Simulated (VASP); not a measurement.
ScS:

```
CELL_PARAMETERS angstrom
0.00000 2.58300 2.58300
2.58300 0.00000 2.58300
2.58300 2.58300 0.00000
ATOMIC_POSITIONS crystal
Sc 0.50000 0.50000 0.50000
S 0.00000 0.00000 0.00000
```

* Program: VASP 6.6.1
* Task: relaxation of cell and atoms
* Functional: PBE
* Potentials or basis: VASP PAW PBE potentials, release 54 (Sc_sv, S)
* Cutoff: 580 eV
* k mesh: 9 × 9 × 9
* Occupations: fermi-dirac, width 0.05 eV
* Spin: no spin polarisation

At the start: pressure 3.4 GPa; volume 17.23 Å³/atom.

Where does the relaxation end?

Over 3 steps the energy falls by 5.9 meV/atom and the volume is 17.80 Å³/atom (+3.3 %); space group Fm-3m (No. 225, to 0.05 Å).

The path:
| step | energy change (eV) | largest force (eV/Å) | pressure (GPa) | volume (Å³) |
| --- | --- | --- | --- | --- |
| 1 | 0.0000 | 0.0000 | 3.45 | 34.47 |
| 2 | -0.0070 | 0.0000 | -1.98 | 36.35 |
| 3 | -0.0118 | 0.0000 | 0.00 | 35.60 |

Final structure:
```xyz
2
Lattice="0.0000 2.6109 2.6109 2.6109 0.0000 2.6109 2.6109 2.6109 0.0000" Properties=species:S:1:pos:R:3 pbc="T T T"
Sc    2.6109    2.6109    2.6109
S     0.0000    0.0000    0.0000
```

Run time: the PBE cell relaxation behind this (2 atoms in its input) took 41 s on one MPI rank of Intel Xeon 6975P-C (Granite Rapids). Command: `mpirun -np 1 vasp_std > vasp.out`. The host was shared with other jobs.
